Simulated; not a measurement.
Input and command of a plane-wave DFT calculation:

```yaml
crystal:
  lattice:
    - [7.9269566238, 0.0, 0.0]
    - [-3.9634783119, 6.8649458109, 0.0]
    - [0.0, 0.0, 3.32843802]
  atoms:
    - { symbol: Zr, position: [0.59836294, 0.0, 0.0] }
    - { symbol: Zr, position: [0.40163706, 0.40163706, 0.0] }
    - { symbol: Zr, position: [0.0, 0.59836294, 0.0] }
    - { symbol: Zr, position: [0.248835, 0.0, 0.5] }
    - { symbol: Zr, position: [0.751165, 0.751165, 0.5] }
    - { symbol: Zr, position: [0.0, 0.248835, 0.5] }
    - { symbol: Al, position: [0.66666667, 0.33333333, 0.5] }
    - { symbol: Al, position: [0.33333333, 0.66666667, 0.5] }
    - { symbol: Co, position: [0.0, 0.0, 0.0], spin: 3.0 }
basis:
  ecutwfc: 420
kpoints:
  mp_grid: { grid: [3, 3, 6] }
hamiltonian:
  xc: pbe
scf:
  occupations: { method: gaussian, width: 0.1 }
  lower_state_search: "off"
output:
  forces: true
  stress: true
  eigenvalues: true
  populations: true
magnetization:
  spin_polarized: true
```

```bash
dft run input.yaml --threads 1 --pin off --max-ram 2560MiB --backend cpu --events-out ev --progress --plain --runs-dir out
```

Processor: Arm Neoverse V1, 1 thread, on a host shared with other jobs.

How long does it run, and how much memory does it take?

About 80 s on 1 thread of Arm Neoverse V1 (shared host), peak memory 0.52 GiB. It solves 59 bands at 12 k points (the mesh reduced by symmetry) with about 3593 plane waves, in 25 SCF iterations.
